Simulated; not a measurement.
**CH₂F₂ on several surfaces: where does it stick?**

Plane-wave DFT, PBE+D3(BJ), scalar-relativistic PAW potentials, cutoff 420 eV, no spin-orbit coupling; no spin polarisation. One CH₂F₂ on the relaxed slab of each surface, relaxed from 2 to 3 starts; the lowest end is kept. E_ads counts from the clean slab and the free molecule, negative is bound, no zero-point or thermal terms.

| surface | area per molecule (Å²) | slab thickness (Å) |
| --- | --- | --- |
| MoS₂ (R3m)(001), top plane S | 34 | 3.1 |
| ZrN (Fm-3m)(100), top plane ZrN | 42 | 4.6 |
| SnO₂ (P4_2/mnm)(110), top plane O | 44 | 6.0 |

Q: Order the surfaces by binding, and say what becomes of the molecule.

A:
| surface | E_ads (eV) | ends as | lowest atom over the slab (Å) |
| --- | --- | --- | --- |
| SnO₂ (P4_2/mnm)(110), top plane O | -0.64 | one piece | 1.10 |
| ZrN (Fm-3m)(100), top plane ZrN | -0.42 | one piece | 2.42 |
| MoS₂ (R3m)(001), top plane S | -0.20 | one piece | 2.51 |

Q: What does that mean for selective growth or etching at 500 K?

A: Where it stays in one piece the residence time is τ = 10⁻¹³ s × exp(−E_ads/k_BT): SnO₂ (P4_2/mnm)(110), top plane O 10^-7 s, ZrN (Fm-3m)(100), top plane ZrN 10^-9 s, MoS₂ (R3m)(001), top plane S 10^-11 s. The spread of 0.44 eV between the strongest and the weakest surface is 10 k_BT, which favours SnO₂ (P4_2/mnm)(110), top plane O. Selectivity in a process also hangs on barriers, coverage, defects and the groups that really cover the surface; few starts were tried, so lower ends can exist.

Slabs are thin, meshes coarse (errors of a tenth or two of an eV), and their faces ideal or simply closed, not reconstructed as in a reactor.

Cost: about 260 core-minutes for the runs cited, on Intel Xeon Platinum 8488C (Sapphire Rapids), Arm Neoverse V1, Intel Xeon 6975P-C (Granite Rapids) (shared hosts).